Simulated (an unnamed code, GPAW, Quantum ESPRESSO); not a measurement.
SnPt: programs and potentials compared

```xyz
4
Lattice="4.1014 0.0000 0.0000 -2.0507 3.5519 0.0000 0.0000 0.0000 5.4405" Properties=species:S:1:pos:R:3 pbc="T T T"
Pt   -0.0266    0.0179    2.7687
Pt    0.0000    0.0012   -0.0064
Sn    1.9898    1.1461    4.1438
Sn   -0.0228    2.3977    1.3759
```

Atoms were shifted at random by some hundredths of an Å from the given cell, which wasn't relaxed again for these runs.

Alike in all runs: task single point; functional PBEsol; k mesh 8 × 8 × 5; occupations fermi-dirac, width 0.05 eV; no spin polarisation; no spin-orbit coupling. Pressure is positive in compression and, in plane waves, holds the error of the finite cutoff.

| program and potentials | plane-wave cutoff (eV) | notes | pressure (GPa) | largest force (eV/Å) |
| --- | --- | --- | --- | --- |
| GPAW, PAW data sets generated for this functional | 600 | - | 1.49 | 0.929 |
| unnamed code, all-electron LAPW, scalar-relativistic | - | - | 1.99 | 0.943 |
| Quantum ESPRESSO, GBRV 1.5 PBEsol | 925 | - | 1.54 | 0.942 |

Force on atom 2 (Pt), eV/Å:

```
                           program and potentials       x       y      z
GPAW, PAW data sets generated for this functional  -0.364  -0.120  0.847
  unnamed, all-electron LAPW, scalar-relativistic  -0.368  -0.122  0.859
                Quantum ESPRESSO, GBRV 1.5 PBEsol  -0.368  -0.122  0.858
```

The pressure spans 1.49 (GPAW, PAW data sets generated for this functional) to 1.99 GPa (unnamed code, all-electron LAPW, scalar-relativistic), with all-electron results at 1.99.

Differences between rows come from potentials, basis sets and numerical settings, since the functional is the same but for its coding. Runs on potential files found faulty are left out.

Wall times with 4 atoms in the input: PBEsol single point in the unnamed code, 3.5 min on 2 threads of AMD EPYC 7R13 (Zen 3). Time covers all that its run computed. The hosts were shared, and the unnamed code was a development build. Quantum ESPRESSO was version 7.5.
